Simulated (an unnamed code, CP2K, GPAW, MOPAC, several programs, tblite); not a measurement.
# K2PtCl4 (P4/mmm) from semi-empirical methods to plane-wave DFT

A 7-atom cell of K2PtCl4 started from a crystallographic database, relaxed with r2SCAN in the unnamed code, was computed with several methods. Space group P4/mmm (No. 123), tetragonal; conventional cell a = 7.028 Å, c = 4.134 Å, 29.17 Å³ an atom. K has 8 Cl at 3.24 Å; Pt has 4 Cl at 2.31 Å; Cl has 1 Pt at 2.31 Å and 4 K at 3.24 Å. No spin polarisation and no zero-point or thermal motion.

```yaml
crystal:
  lattice:
    - [7.02768, 0.00000, 0.00000]
    - [0.00000, 7.02768, 0.00000]
    - [0.00000, 0.00000, 4.13433]
  atoms:
    - { symbol: K, position: [0.00000, 0.50000, 0.50000] }
    - { symbol: K, position: [0.50000, 0.00000, 0.50000] }
    - { symbol: Pt, position: [0.00000, 0.00000, 0.00000] }
    - { symbol: Cl, position: [0.23292, 0.23292, 0.00000] }
    - { symbol: Cl, position: [0.76708, 0.23292, 0.00000] }
    - { symbol: Cl, position: [0.76708, 0.76708, 0.00000] }
    - { symbol: Cl, position: [0.23292, 0.76708, 0.00000] }
```

Gaps and times are for a single point on this cell; volume and bulk modulus come from each method's own relaxation or energy curve at fixed shape, which is too stiff where a cell has free coordinates or axes. Times are rough, from shared hosts (Arm Neoverse V2), and each method has its own mesh and cell size. A dagger marks a closed or tiny gap in a crystal that DFT finds insulating: a failure of the method or a wrong SCF state. A double dagger marks a value from a curve with shape and coordinates held. PM6 (MOPAC), PM7 (MOPAC), GFN1-xTB (tblite), GFN2-xTB (tblite) treat a cluster of cells at its zone centre, which samples few k points: where these miss a band edge, the gap comes out too large for that reason alone. Gaps from k meshes are read at a limited set of points (mesh, symmetry points, PBE's band edges), so each method's own least gap may be somewhat smaller. xTB and the PM methods were fitted mostly to molecules, and can miss a solid's gap by electronvolts. Minimal bases can be far off for gaps. GLLB-SC's gap includes the derivative discontinuity. d marks a direct gap, i an indirect one (no mark: not told apart), a dash a value that wasn't computed or didn't pass its checks.

| method | kind | gap (eV) | own volume (Å³/atom) | bulk modulus (GPa) | atoms computed | processor time |
| --- | --- | --- | --- | --- | --- | --- |
| light PBE (260 eV, its own mesh) | light plane-wave | 1.79 i | – | – | 7 | 2.5 s |
| GFN1-xTB (tblite) | tight binding | 2.18 | 28.50‡ | 32‡ | 56 | |
| GFN2-xTB (tblite) | tight binding | 2.08 | – | – | 56 | |
| PM7 (MOPAC) | semi-empirical | 0.05† | 29.56‡ | 60‡ | 56 | |
| PM6 (MOPAC) | semi-empirical | 7.32 | – | – | 56 | |
| PBE/SZV (CP2K) | small basis | 2.28 i | – | – | 7 | |
| PBE | semilocal | 1.82 i | 30.94 | 32‡ | 7 | 12 s |
| PBE/DZVP (CP2K) | small basis | 1.59 i | 30.26‡ | 33‡ | 7 | |
| r2SCAN | semilocal | 2.17 i | 29.17 | 37‡ | 7 | 29 s |
| GLLB-SC (GPAW) | model potential | 3.53 | – | – | 7 | |

Against r2SCAN (2.17 eV) and with closed or daggered gaps left aside, the nearest gap at the points sampled is that of GFN1-xTB (tblite) (+0.01 eV) and the farthest that of PM6 (MOPAC) (+5.15 eV). r2SCAN is only a yardstick of convenience: semilocal gaps usually lie below measured ones, which GLLB-SC and hybrids aim to mend.

Volumes against r2SCAN's: PBE +6.1 %.

No spin-orbit coupling is included; it can move band edges with weight on the heavy atoms by tenths of an eV.
